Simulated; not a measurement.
**CrHgO₄: field gradients at two levels of theory**

Cell: a Materials Project structure (computed, not necessarily an observed phase).

Space group P2_1/c (No. 14); a = 5.5323, b = 8.4704, c = 8.8265 Å, β = 124.41°.

| site | Wyckoff | site symmetry | x | y | z |
| --- | --- | --- | --- | --- | --- |
| Cr | 4e | 1 | 0.3914 | 0.3109 | 0.1616 |
| Hg | 4e | 1 | 0.9107 | 0.4611 | 0.6641 |
| O9 | 4e | 1 | 0.7258 | 0.2791 | 0.2208 |
| O13 | 4e | 1 | 0.2313 | 0.4333 | 0.9917 |
| O17 | 4e | 1 | 0.2030 | 0.3602 | 0.6027 |
| O21 | 4e | 1 | 0.4080 | 0.1138 | 0.8433 |

One atom of each set is listed.

First run. All values are calculated (DFT, PBE, plane waves and PAW, scalar-relativistic, 420 eV cutoff, Γ-centred 5×3×4 k-points, Fermi–Dirac smearing 0.02 eV), not measured.

```tsv
site	V_zz (10²¹ V/m²)	η
Cr	2.33	0.38
Hg	-21.7	0.54
O9	-4.62	0.52
O13	-3.80	0.99
O17	6.86	0.87
O21	5.45	0.50
```

Second run. The same atoms and settings, except that the functional is r2SCAN and the cutoff is 500 eV.

Problem. What does the second run give?

Solution. 

```json
{"site": "Cr", "V_zz": "2.07", "η": "0.39", "change of V_zz": "-0.26"}
{"site": "Hg", "V_zz": "-26.4", "η": "0.48", "change of V_zz": "-4.64"}
{"site": "O9", "V_zz": "-4.79", "η": "0.59", "change of V_zz": "-0.17"}
{"site": "O13", "V_zz": "4.03", "η": "0.97", "change of V_zz": "–"}
{"site": "O17", "V_zz": "6.95", "η": "0.88", "change of V_zz": "+0.09"}
{"site": "O21", "V_zz": "5.53", "η": "0.54", "change of V_zz": "+0.08"}
```

The largest change of V_zz along a kept axis is on Hg, from -21.7 to -26.4. In per cent, |V_zz| changes by -11 on Cr, +21 on Hg, +1 to +4 on O (all sites that start above 0.5, bar those whose gradient vanishes or changes sign or whose main axis turns by over 40°). On O13 the largest principal value lies along another axis in the second run, so the two V_zz can't be compared directly.

Spin–orbit coupling is left out, which by the program's warning shifts gradients at and beside heavy atoms such as Hg by some per cent, and by up to a factor of two.
For the second run: The largest force is 0.5 eV/Å, so the atoms aren't at the calculated equilibrium and relaxing them would move these values.

Time and hardware: of two timed runs behind this (inputs of 24 atoms), the shorter took 95 s of wall time and the longer 2.8 min, on one thread of Intel Xeon Platinum 8488C (Sapphire Rapids). Launch command: `dft run input.yaml --threads 1 --pin off --max-ram 3072MiB --backend cpu --events-out ev --progress --plain --runs-dir out`. The hosts were shared, and the program was a development build.
